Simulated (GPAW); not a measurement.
# SnAs (Fm-3m) in GPAW: further runs

The runs below take SnAs through single point, with PBE, RPBE, LDA.

Everything below comes from runs of GPAW 26.7.0. Logs are shortened: lines on timing, memory, paths and dates and some standing lists are left out, and cuts for length are marked. The log counts tension as positive stress, the text compression.

## (1) The crystal as given

The structure is cubic, space group Fm-3m (No. 225). The conventional cell has a = 5.681 Å, b = 5.681 Å, c = 5.681 Å, α = 90.00°, β = 90.00°, γ = 90.00°. Sn (site symmetry m-3m) is surrounded by 6 As at 2.84 Å. Around As (site symmetry m-3m) lie 6 Sn at 2.84 Å.

## (2) Single point, PBE

Contents of run.py:

```python
from ase import Atoms
from ase.dft.bandgap import bandgap
from ase.io import write
from ase.units import GPa
from gpaw import GPAW, PW

atoms = Atoms(['Sn', 'As'],
              cell=[[0.0, 2.8405, 2.8405],
                    [2.8405, 0.0, 2.8405],
                    [2.8405, 2.8405, 0.0]],
              scaled_positions=[[0.0, 0.0, 0.0],
                                [0.5, 0.5, 0.5]],
              pbc=True)

calc = GPAW(mode=PW(600),
            xc='PBE',
            kpts={'size': (8, 8, 8), 'gamma': True},
            occupations={'name': 'methfessel-paxton', 'order': 0, 'width': 0.03},
            nbands=18,
            convergence={'density': 1e-05, 'energy': 1e-05},
            maxiter=150,
            txt='gpaw.txt')
atoms.calc = calc
energy = atoms.get_potential_energy()
forces = atoms.get_forces()
stress = atoms.get_stress()
calc.write('gs.gpw')
write('result.traj', atoms)
print(f'Energy: {energy:.6f} eV')
print('Forces (eV/A):')
print(forces.round(4))
print('Stress (GPa):', (stress / GPa).round(3))
print('Fermi level:', round(calc.get_fermi_level(), 4), 'eV')
print(f'Gap: {bandgap(calc)[0]:.4f} eV, direct: {bandgap(calc, direct=True)[0]:.4f} eV')
```

Potentials or basis: GPAW PAW data sets (gpaw-data 1.2.1), pw.

Started as:

```bash
$ OMP_NUM_THREADS=1 python run.py
```

gpaw.txt:

```text
__  _  _
 | _ |_)|_||  |
 |__||  | ||/\| - 26.7.0

Input parameters:
  mode=PW(ecut=600.0),
  convergence={'density': 1e-05, 'energy': 1e-05},
  kpts=MonkhorstPack(size=(8, 8, 8), gamma=True),
  maxiter=150,
  nbands=18,
  occupations=Occupations(name='methfessel-paxton', order=0, width=0.03),
  xc=XC(name='PBE')

Diagonalizing LCAO Hamiltonian
Converting LCAO to pw mode

                As

       Sn

Atoms  # Å, Bohr magnetons
|   | symbol |        x |        y |        z |    initial magnetic moments |
|---|--------|----------|----------|----------|-----------------------------|
| 0 |     Sn | 0.000000 | 0.000000 | 0.000000 | ( 0.0000,  0.0000,  0.0000) |
| 1 |     As | 2.840500 | 2.840500 | 2.840500 | ( 0.0000,  0.0000,  0.0000) |

Unit cell  # Å
| periodic |        x |        y |        z |  lengths |    angles |
|----------|----------|----------|----------|----------|-----------|
|      yes | 0.000000 | 2.840500 | 2.840500 | 4.017074 | 60.000000 |
|      yes | 2.840500 | 0.000000 | 2.840500 | 4.017074 | 60.000000 |
|      yes | 2.840500 | 2.840500 | 0.000000 | 4.017074 | 60.000000 |

Number of symmetries: 48
Symmetry operations  # r_c * U_cc + t_c -> r_c
|    | kind |            matrix            |
|----|------|------------------------------|
|  0 |  σ   |  1, 0, 0,  1, 0,-1,  1,-1, 0 |
|  1 |  C2  |  1, 0, 0,  1,-1, 0,  1, 0,-1 |
|  2 |  E   |  1, 0, 0,  0, 1, 0,  0, 0, 1 |
|  3 |  σ   |  1, 0, 0,  0, 0, 1,  0, 1, 0 |
|  4 |  C4  |  1, 0,-1,  1, 0, 0,  1,-1, 0 |
|  5 |  S6  |  1, 0,-1,  1,-1, 0,  1, 0, 0 |
|  6 |  σ   |  1, 0,-1,  0, 1,-1,  0, 0,-1 |
|  7 |  C3  |  1, 0,-1,  0, 0,-1,  0, 1,-1 |
|  8 |  S6  |  1,-1, 0,  1, 0, 0,  1, 0,-1 |
|  9 |  C4  |  1,-1, 0,  1, 0,-1,  1, 0, 0 |
| 10 |  C3  |  1,-1, 0,  0,-1, 1,  0,-1, 0 |
| 11 |  σ   |  1,-1, 0,  0,-1, 0,  0,-1, 1 |
| 12 |  σ   |  0, 1, 0,  1, 0, 0,  0, 0, 1 |
| 13 |  C4  |  0, 1, 0,  0, 1,-1, -1, 1, 0 |
| 14 |  C3  |  0, 1, 0,  0, 0, 1,  1, 0, 0 |
| 15 |  S6  |  0, 1, 0, -1, 1, 0,  0, 1,-1 |
| 16 |  C2  |  0, 1,-1,  1, 0,-1,  0, 0,-1 |
| 17 |  σ   |  0, 1,-1,  0, 1, 0, -1, 1, 0 |
| 18 |  S4  |  0, 1,-1,  0, 0,-1,  1, 0,-1 |
| 19 |  C4  |  0, 1,-1, -1, 1, 0,  0, 1, 0 |
| 20 |  C3  |  0, 0, 1,  1, 0, 0,  0, 1, 0 |
| 21 |  σ   |  0, 0, 1,  0, 1, 0,  1, 0, 0 |
| 22 |  S6  |  0, 0, 1,  0,-1, 1, -1, 0, 1 |
| 23 |  C4  |  0, 0, 1, -1, 0, 1,  0,-1, 1 |
| 24 |  S4  |  0, 0,-1,  1, 0,-1,  0, 1,-1 |
| 25 |  C3  |  0, 0,-1,  0, 1,-1,  1, 0,-1 |
| 26 |  C2  |  0, 0,-1,  0,-1, 0, -1, 0, 0 |
| 27 |  S6  |  0, 0,-1, -1, 0, 0,  0,-1, 0 |
| 28 |  S4  |  0,-1, 1,  1,-1, 0,  0,-1, 0 |
| 29 |  C4  |  0,-1, 1,  0, 0, 1, -1, 0, 1 |
| 30 |  C2  |  0,-1, 1,  0,-1, 0,  1,-1, 0 |
| 31 |  σ   |  0,-1, 1, -1, 0, 1,  0, 0, 1 |
| 32 |  C3  |  0,-1, 0,  1,-1, 0,  0,-1, 1 |
| 33 |  S6  |  0,-1, 0,  0, 0,-1, -1, 0, 0 |
| 34 |  S4  |  0,-1, 0,  0,-1, 1,  1,-1, 0 |
| 35 |  C2  |  0,-1, 0, -1, 0, 0,  0, 0,-1 |
| 36 |  C2  | -1, 1, 0,  0, 1, 0,  0, 1,-1 |
| 37 |  S6  | -1, 1, 0,  0, 1,-1,  0, 1, 0 |
| 38 |  S4  | -1, 1, 0, -1, 0, 1, -1, 0, 0 |
| 39 |  C3  | -1, 1, 0, -1, 0, 0, -1, 0, 1 |
| 40 |  S6  | -1, 0, 1,  0, 0, 1,  0,-1, 1 |
| 41 |  C2  | -1, 0, 1,  0,-1, 1,  0, 0, 1 |
| 42 |  C3  | -1, 0, 1, -1, 1, 0, -1, 0, 0 |
| 43 |  S4  | -1, 0, 1, -1, 0, 0, -1, 1, 0 |
| 44 |  C2  | -1, 0, 0,  0, 0,-1,  0,-1, 0 |
| 45 |  i   | -1, 0, 0,  0,-1, 0,  0, 0,-1 |
| 46 |  σ   | -1, 0, 0, -1, 1, 0, -1, 0, 1 |
| 47 |  C2  | -1, 0, 0, -1, 0, 1, -1, 1, 0 |

BZ-sampling:
  Number of BZ points: 512
  Number of IBZ points: 29

  Monkhorst-Pack size: [8, 8, 8]
  Monkhorst-Pack shift: [0.0625, 0.0625, 0.0625]

K-points  # in reciprocal-cell coordinates
|     |                                coordinates |     weight |
|-----|--------------------------------------------|------------|
|   0 | (  0.00000000,   0.00000000,   0.00000000) | 0.00195312 |
|   1 | (  0.12500000,   0.12500000,   0.00000000) | 0.01171875 |
|   2 | (  0.12500000,   0.12500000,   0.12500000) | 0.01562500 |
|   3 | (  0.25000000,   0.12500000,   0.12500000) | 0.02343750 |
|   4 | (  0.25000000,   0.25000000,   0.00000000) | 0.01171875 |
|   5 | (  0.25000000,   0.25000000,   0.12500000) | 0.04687500 |
|   6 | (  0.25000000,   0.25000000,   0.25000000) | 0.01562500 |
|   7 | (  0.37500000,   0.25000000,  -0.37500000) | 0.04687500 |
|   8 | (  0.37500000,   0.25000000,   0.12500000) | 0.04687500 |
|   9 | (  0.37500000,   0.25000000,   0.25000000) | 0.04687500 |
| ... |                                            |            |
|  28 | (  0.50000000,   0.50000000,   0.50000000) | 0.00781250 |

Plane wave coefficients: 1543
Cutoff: 600.0 eV

Spin-components: 1 (collinear spins)
Bands:           18
Projectors:      11
Spin-degeneracy: 2
Datatype:        complex128

Parallelization:
  kpt:    1
  domain: 1
  band:   1

Density:
  Valence electrons: 19.0
  Components: 1
  Grid points: [24 24 24]
  Charge: 0.0  # |e|

Potential:
  Grid points: [24 24 24]

species:
  Sn:
    name:    Tin
    Z:       50.0
    valence: 14
    core:    36
    charge:  0.0  # [|e|]
    compensation charges:
      type: gauss
      rc: 0.38  # [Å]
      lmax: 2
    cutoffs:
      filter: 2.23  # [Å]
      core: 2.35  # [Å]
    projectors
    | kind |    occ | energy [eV] | rcut [Å] |
    |------|--------|-------------|----------|
    |   5s |  2.000 |     -10.538 |    1.201 |
    |   5p |  2.000 |      -3.696 |    1.270 |
    |   4d | 10.000 |     -25.845 |    1.185 |
    |    s |        |      16.674 |    1.201 |
    |    p |        |      23.515 |    1.270 |
    |    d |        |       1.367 |    1.185 |

    Using partial waves for Sn as LCAO basis

  As:
    name:    Arsenic
    Z:       33.0
    valence: 5
    core:    28
    charge:  0.0  # [|e|]
    compensation charges:
      type: gauss
      rc: 0.33  # [Å]
      lmax: 2
    cutoffs:
      filter: 1.87  # [Å]
      core: 2.96  # [Å]
    projectors
    | kind |    occ | energy [eV] | rcut [Å] |
    |------|--------|-------------|----------|
    |   4s |  2.000 |     -14.487 |    1.058 |
    |   4p |  3.000 |      -5.196 |    1.058 |
    |    s |        |      12.725 |    1.058 |
    |    p |        |      22.016 |    1.058 |
    |    d |        |       0.000 |    1.058 |

    Using partial waves for As as LCAO basis

Reference energy: -229513.666907  # eV

eigensolver:
  PPCG
  Converge bands: occupied
  niter=2

density mixing:
  MSR1-Mixer
  Pratt-step length: 0.05
  Maximum mixing coefficient: 0.75
  Old densities: 10
  SVD Regularization: 0.005
  Good broyden scale: 1.0
  Trust region scale: 1.0
  Backstep threshold: 4.0
  History deletion threshold: 6.0
  Fourier metric: weight=20.0, sigma=0.015

occupation numbers:
  Methfessel-Paxton:
    width: 0.0300  # eV
    order: 0

poisson solver:
  ecut: 4800.0  # eV

xc functional:
  name: PBE with 2 nearest neighbor stencil

convergence criteria:
- Maximum integral of absolute [dens]ity change: 1e-05 electrons / valence electron
- Maximum [total energy] change in last 3 cyles: 1e-05 eV / valence electron
- Maximum integral of absolute [eigenst]ate change: 4e-08 eV^2 / valence electron
maximum number of iterations: 150

SCF iterations
|iter     | |      energy | eigst |  dens |
|---------|-|-------------|-------|-------|
|iter:   1| |   -8.847358 | -0.07 |       |
|iter:   2| |   -8.830087 | -2.57 | -1.36 |
|iter:   3| |   -8.769105 | -2.36 | -1.40 |
|iter:   4| |   -8.771091 | -3.88 | -2.01 |
|iter:   5| |   -8.771417 | -4.42 | -2.51 |
|iter:   6| |   -8.771424 | -6.12 | -3.37 |
|iter:   7| |   -8.771425c| -7.08 | -4.03 |
|iter:   8| |   -8.771425c| -7.85c| -4.84 |
|iter:   9| |   -8.771425c| -8.10c| -5.58c|

Converged in 9 steps
Energy contributions relative to reference atoms: (reference = -229513.666907)

Energy contributions:
  Kinetic:          18.547783
  Coulomb:         -16.768822
  Zero:             -0.033330
  External:          0.000000
  Xc:              -10.516256
  Entropy:          -0.001599
  Spinorbit:         0.000000
  ----------------------------
  Free energy:      -8.772225
  Extrapolated:     -8.771425

dipole moment: (-19.158800, -19.158800, -19.158800)  # |e|*Ang

Fermi level: 7.479
Eigenvalues  # (at kpt = [0.000, 0.000, 0.000])
| band index |      eig [eV] | occ [0-2] |
|------------|---------------|-----------|
|          0 |       -14.035 |     2.000 |
|        ... |               |           |
|          2 |       -14.024 |     2.000 |
|          3 |       -14.024 |     2.000 |
|          4 |       -14.024 |     2.000 |
|          5 |        -5.795 |     2.000 |
|          6 |         5.086 |     2.000 |
|          7 |         6.420 |     2.000 |
|          8 |         6.420 |     2.000 |
|          9 |         6.420 |     2.000 |
|         10 |        13.151 |     0.000 |
|         11 |        13.151 |     0.000 |
|         12 |        13.151 |     0.000 |
|         13 |        13.579 |     0.000 |
|         14 |        13.579 |     0.000 |
|         15 |        13.579 |     0.000 |
|         16 |        15.657 |     0.000 |
|         17 |        16.492 |     0.000 |

No gap
No difference between direct/indirect transitions

Forces  # eV/Ang
|        x |       y |       z |
|----------|---------|---------|
| -0.00000 | 0.00000 | 0.00000 |  # Sn   0
|  0.00000 | 0.00000 | 0.00000 |  # As   1

Stress tensor  # eV/Ang^3
|         x |         y |         z |
|-----------|-----------|-----------|
| -0.028959 |  0.000000 |  0.000000 |
|  0.000000 | -0.028959 | -0.000000 |
|  0.000000 | -0.000000 | -0.028959 |

# Writing to gs.gpw (mode='')
```

Wall time 16 s (1 thread of Arm Neoverse V1, shared host); peak memory 0.16 GiB.

Results:

```
Free energy            : -8.7722 eV
Pressure               : 4.6 GPa
Band gap on the k mesh : none (metal or under the smearing width)
```

Levels at points of the mesh, in eV from the Fermi level:
| k point | band 7 | band 8 | band 9 | band 10 | band 11 | band 12 |
| --- | --- | --- | --- | --- | --- | --- |
| (0.00, 0.00, 0.00) | -2.39 | -1.06 | -1.06 | -1.06 | 5.67 | 5.67 |
| (0.50, 0.50, 0.00) | -5.90 | -5.42 | -3.32 | -3.32 | 2.76 | 7.79 |
| (0.50, 0.50, 0.50) | -8.52 | -0.57 | -0.57 | 0.98 | 1.43 | 1.43 |

[end of part 1 of 2]
